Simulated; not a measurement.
The cell is the one relaxed in the Materials Project (mp-10173), not relaxed further here; entries there can be hypothetical.

An input for Li: DFT, r2SCAN, all-electron LAPW, scalar-relativistic.

Command: `dft run input.yaml --threads 1 --pin off --max-ram 2048MiB --backend cpu --events-out ev --progress --plain --runs-dir out` The run took about 1.9 s on 1 thread of a shared machine.

```yaml
crystal:
  lattice:
    - [3.0147964037, 0.0, 0.0]
    - [-1.5073982019, 2.6108902729, 0.0]
    - [0.0, 0.0, 5.1083222]
  atoms:
    - { symbol: Li, position: [0.3333333333, 0.6666666667, 0.25] }
    - { symbol: Li, position: [0.6666666667, 0.3333333333, 0.75] }
kpoints:
  mp_grid: { grid: [14, 14, 7] }
scf:
  occupations: { method: fermi_dirac, width: 0.05 }
hamiltonian:
  xc: r2scan
  pseudopotentials: { kind: all_electron, lapw: { basis_error: 0.001 } }
output:
  forces: true
  stress: true
  eigenvalues: true
basis:
  ecutwfc: 150
```

Set-up and iterations as logged by the program (the results part is left out, to be predicted):

```
LAPW: plane waves up to 6.275 Å⁻¹, error target 1.0e-3 eV per atom; small_component_spin mean_spin; the cutoff is typed (target and bands ask for 68.8 eV, largest radius times wave number 9.5, largest estimated error of a free atom 3.8e-6 eV); Li in spheres of 1.507 Å, 3 of its electrons in bands, Dirac shells []
Engine: dft
Pseudopotentials: kind: all_electron
Pseudopotential: Li, LAPW, valence charge 3, Koelling and Harmon's equation, gaussian nucleus
Functional definition: r2SCAN
  parameter k0 = 0.174
  parameter k1 = 0.065
  parameter a1 = 4.9479
  exchange = r2scan_x(k0 = k0, k1 = k1, a1 = a1)
  correlation = r2scan_c
Crystal: 2 atoms, lattice volume = 40.209 Å³
Basis set: ecut = 150 eV, 149 PW (Γ), exchange–correlation at level 3
Bands: 7, of which v1, the nominal top of the filled ones, is band 3 counted from 1 (2 counted from 0)
Symmetry: 24 space group operations
Space group: P63/mmc (ITA 194), of the structure as read, at distance tolerance 3.4e-5 Å
k-points: 96 of 1372
Non-local potential: Li, projectors of the file, none
Initial density: superposition of atomic densities (chi_scale 0.1, normalization cell)
Initial wavefunctions: plane waves of lowest kinetic energy (no species holds an atomic orbital)
Functional: x = r2scan, c = r2scan; τ floored in thin density (d = 2e-4 eV/Å³)
iter 1 solved again at ethr=3.73e-5 eV; its pass at ethr=1.00e-1 eV (dr2=2.24e-3 eV) is discarded
SCF iter   1: F=—  HF=-410.265962 eV  |F-HF|=—  |Δ(HF+E_count)|=         —  Δρ=2.26e-3  dr2=2.22e-3  dr2_τ=4.91e-4  ethr=3.73e-5  ⟨swp⟩=4.3  Hψ=6080  notcnv=0
SCF iter   2: F=—  HF=-410.272641 eV  |F-HF|=—  |Δ(HF+E_count)|=   6.68e-3  Δρ=1.49e-3  dr2=1.03e-3  dr2_τ=1.38e-4  ethr=3.69e-5  ⟨swp⟩=2.0  Hψ=2033  notcnv=0
iter 3 solved again at ethr=2.59e-7 eV; its pass at ethr=1.71e-5 eV (dr2=1.55e-5 eV) is discarded
SCF iter   3: F=—  HF=-410.275858 eV  |F-HF|=—  |Δ(HF+E_count)|=   3.22e-3  Δρ=1.64e-4  dr2=1.54e-5  dr2_τ=4.00e-7  ethr=2.59e-7  ⟨swp⟩=2.1  Hψ=3660  notcnv=0
SCF iter   4: F=—  HF=-410.275869 eV  |F-HF|=—  |Δ(HF+E_count)|=         —  Δρ=6.97e-6  dr2=2.16e-8  dr2_τ=2.64e-9  ethr=2.57e-7  ⟨swp⟩=2.0  Hψ=1982  notcnv=0
the basis was enlarged: its passes take 111.8 KiB over the memory plan, 1 of 1 planned eigensolver slots
SCF iter   5: F=-410.275869 eV  HF=-410.275869 eV  |F-HF|=1.10e-8  |Δ(HF+E_count)|=   1.89e-7  Δρ=1.07e-6  dr2=6.13e-10  dr2_τ=8.85e-11  ethr=3.60e-10  ⟨swp⟩=3.0  Hψ=2110  notcnv=0
```

What pressure will this run report?

0.59 GPa (positive in compression).
